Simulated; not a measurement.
All numbers below come from DFT PBE, scalar-relativistic, plane waves, PAW. Cutoff 420 eV, Γ-centred meshes of about 0.25 Å⁻¹ or finer for metals and 0.3 Å⁻¹ for insulators (2π included), Gaussian smearing. No spin polarisation.

Relaxed structures of ZrSi2, with energies over the first row. Coordination counts Si atoms around Zr (those within 1.25 times the shortest such distance or 1.15 times the sum of covalent radii).

| # | form | sites | V (Å³/atom) | coordination | ΔE (meV/atom) |
| --- | --- | --- | --- | --- | --- |
| 1 | Cmcm | Zr 4c; Si 4c, 4c | 16.8 | Zr 10 | 0 |
| 2 | MoSi2 (C11b) type, I4/mmm | Zr 2b; Si 4e | 16.5 | Zr 10 | 272 |

A further structure, relaxed alike:

```yaml
crystal:
  lattice:
    - [-2.00525, 3.03841, 4.08404]
    - [2.00525, -3.03841, 4.08404]
    - [2.00525, 3.03841, -4.08404]
  atoms:
    - { symbol: Zr, position: [0.16603, 0.41603, 0.75000] }
    - { symbol: Zr, position: [0.83397, 0.58397, 0.25000] }
    - { symbol: Si, position: [0.41194, 0.85575, 0.55619] }
    - { symbol: Si, position: [0.58806, 0.14425, 0.44381] }
    - { symbol: Si, position: [0.20045, 0.14425, 0.05619] }
    - { symbol: Si, position: [0.79955, 0.85575, 0.94381] }
```

Question: Place it among the others.

Answer: It falls between rows 1 and 2, 196 meV/atom above row 1, with space group Imma (No. 74) and 16.6 Å³/atom. Counting Si atoms around Zr, this cell and row 1 both have Zr 10. This cell and row 1 both hold Si–Si chains. Zr is surrounded by 10 Si at 2.78–2.98 Å and 4 Zr at 3.33–3.37 Å; Si has 2 Si at 2.36–2.45 Å, 2 Si at 2.65 Å and 5 Zr at 2.78–2.98 Å.

Trial moments fell under 0.15 μB along the way in Cmcm, Imma and I4/mmm; another start might hold them. With atoms moved at random, row 1 came back. Row 2 and the further cell had no clear such test and can be saddle points. Row 1 has the structure into which a cell as deposited in COD relaxes.

Wall time of the runs, where recorded: PBE single point (3 runs, 3 to 6 atoms), 7.4 to 25 s each on one thread; PBE cell relaxation (5 runs, 3 to 6 atoms), 49 s to 1.7 min each on one thread; PBE phonon run, 12 min on 3 threads. They ran on Arm Neoverse V2. Launch command of the longest: `dft run input.yaml --threads 3 --pin off --max-ram 7680MiB --backend cpu --events-out ev --progress --plain --runs-dir out`. Each time covers all that its run computed. The hosts were shared, so the times are rough. The program was a development build.
